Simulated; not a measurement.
Relaxed bulk P2W:

```cif
data_structure
_symmetry_space_group_name_H-M 'Cmc2_1'
_symmetry_Int_Tables_number 36
_cell_length_a 3.1867
_cell_length_b 11.2131
_cell_length_c 5.0052
_cell_angle_alpha 90.000
_cell_angle_beta 90.000
_cell_angle_gamma 90.000
_cell_volume 178.85
loop_
_atom_site_label
_atom_site_type_symbol
_atom_site_symmetry_multiplicity
_atom_site_Wyckoff_symbol
_atom_site_fract_x
_atom_site_fract_y
_atom_site_fract_z
_atom_site_occupancy
P1 P 4 a 0.50000 0.93039 0.38281 1
P2 P 4 a 0.50000 0.79821 0.70002 1
W1 W 4 a 0.50000 0.59327 0.50017 1
```

Miller indices refer to the conventional cell of Cmc2_1 (No. 36), a = 3.187 Å, b = 11.213 Å, c = 5.005 Å, α = 90.00°, β = 90.00°, γ = 90.00°.

The (110) slab of 24 planes, 11.8 Å thick with 15 Å of vacuum as cut; outer planes P (top) and P (bottom).

Theory: DFT PBE, scalar-relativistic, plane waves, PAW. Cutoff 420 eV; k points 7×6×1 on the computed 24-atom cell (Γ-centred); Gaussian smearing, width 0.10 eV; no spin polarisation. A dipole correction removes the field between periodic images along c.

Results for the relaxed slab:

For the relaxed slab, the surface energy (mean of both faces) is 1.86 J/m² and the work function is 5.01 eV.

Relaxation lowers the energy by 0.147 J/m² a face; the largest move is 0.154 Å.

```csv
plane (bottom to top),atoms,"spacing to next, bulk (Å)",relaxed (Å),change (%)
1,P,0.405,0.404,-0.2
2,P,0.628,0.695,+10.7
3,W,0.572,0.475,-17.0
4,W,0.628,0.567,-9.8
5,P,0.405,0.384,-5.2
6,P,0.427,0.517,+21.1
7,P,0.405,0.400,-1.3
8,P,0.628,0.632,+0.6
9,W,0.572,0.549,-4.0
10,W,0.628,0.625,-0.5
11,P,0.405,0.404,-0.2
12,P,0.427,0.443,+3.9
13,P,0.405,0.404,-0.2
14,P,0.628,0.625,-0.5
15,W,0.572,0.549,-4.0
16,W,0.628,0.632,+0.6
17,P,0.405,0.400,-1.3
18,P,0.427,0.517,+21.1
19,P,0.405,0.384,-5.2
20,P,0.628,0.567,-9.8
21,W,0.572,0.475,-17.0
22,W,0.628,0.695,+10.7
23,P,0.405,0.404,-0.2
24,P,,,
```

Spin-orbit coupling is left out, which matters for the bands of heavy elements.

Wall times, where recorded: PBE single point (2 runs, 6 to 24 atoms), 32 s to 3.2 min each on 2 threads (processor not recorded); PBE cell relaxation (6 atoms), 4.5 min on one thread of Arm Neoverse V2; PBE relaxation (24 atoms), 20 min on 2 threads (processor not recorded). The times give a sense of scale, and aren't a controlled comparison. Some hosts were shared with other jobs. The program was a development build.
